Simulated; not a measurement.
Input and command of a calculation (plane waves; scalar-relativistic PAW potentials unless the input names others):

```yaml
crystal:
  lattice:
    - [2.9391194283, 1.6969013931, 2.3998626219]
    - [-2.9391194283, 1.6969013931, 2.3998626219]
    - [0.0, -3.3938027862, 2.3998626218]
  atoms:
    - { symbol: Fe, position: [0.5, 0.5, 0.5], spin: 4.39 }
    - { symbol: Bi, position: [0.0, 0.0, 0.0] }
    - { symbol: O, position: [0.0, 0.5, 0.5], spin: 0.2 }
    - { symbol: O, position: [0.5, 0.0, 0.5], spin: 0.2 }
    - { symbol: O, position: [0.5, 0.5, 0.0], spin: 0.2 }
basis:
  ecutwfc: 420
kpoints:
  mp_grid: { grid: [12, 12, 12] }
hamiltonian:
  xc: pbe
  hubbard: { sites: [{ species: Fe, l: d, u_eff: 5.3 }] }
scf:
  max_iter: 80
output:
  forces: true
  eigenvalues: true
  stress: true
magnetization:
  spin_polarized: true
```

```bash
dft run input.yaml --threads 2 --pin off --max-ram 5120MiB --backend cpu --events-out ev --progress --plain --runs-dir out
```

Problem. What is wrong with this input?

Solution. The program refuses it, because of no occupation method (scf.occupations: {"method": "gaussian", "width": 0.15} → not typed). With the sound run's settings it is accepted.

Abridged log:
```
Error: YAML parse error: `scf.occupations.method` is required: fixed only where the cell keeps a band gap throughout the run, explicit beside scf.occupations.values (under evaluate: without them), else a smearing such as fermi_dirac (scf.occupations.width is optional; its entry in the input reference gives the default)
```